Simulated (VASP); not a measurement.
ZrO2:

```
CELL_PARAMETERS angstrom
5.26000 0.00000 0.00000
0.00000 5.06800 0.00000
0.00000 0.00000 5.07700
ATOMIC_POSITIONS crystal
Zr 0.53000 0.73300 0.25000
Zr 0.47000 0.26700 0.75000
Zr 0.03000 0.26700 0.25000
Zr 0.97000 0.73300 0.75000
O 0.72900 0.46300 0.50000
O 0.27100 0.53700 0.00000
O 0.22900 0.53700 0.50000
O 0.77100 0.46300 0.00000
O 0.86100 0.93200 0.39400
O 0.13900 0.06800 0.89400
O 0.36100 0.06800 0.39400
O 0.63900 0.93200 0.89400
```

Measurements of this composition are mostly on another form, of space group No. 14.

Base run:

```yaml
Program: VASP 6.6.1
Functional: RPBE
Potentials_or_basis: VASP PAW PBE potentials, release 64 (Zr_sv, O)
Cutoff: 520 eV
k_mesh: 4 × 4 × 4
Occupations: fermi-dirac, width 0.05 eV
Spin: no spin polarisation
```

Its results: band gap on the k mesh 3.91 eV, indirect (least direct gap 4.04 eV); pressure 11.0 GPa; largest force 0.248 eV/Å.

Problem. The run is repeated on the same cell with these changes: functional from RPBE to PBEsol. What comes out?

Solution. Band gap on the k mesh 3.81 eV, indirect (least direct gap 3.94 eV); pressure -0.5 GPa; largest force 0.208 eV/Å.

PBEsol binds more tightly than RPBE, so the same cell stands under less pressure.

Caveats: the PAW data sets were made with another functional, which shifts forces and pressure a little.

Not every run made on this cell is shown here.

Wall-clock times with 12 atoms in the input: RPBE band structure, 15 min; PBEsol band structure, 16 min. They ran on one MPI rank of Intel Xeon Platinum 8488C (Sapphire Rapids). Launch command: `mpirun -np 1 vasp_std > vasp.out`. The times give a sense of scale, and aren't a controlled comparison. The hosts were shared with other jobs.
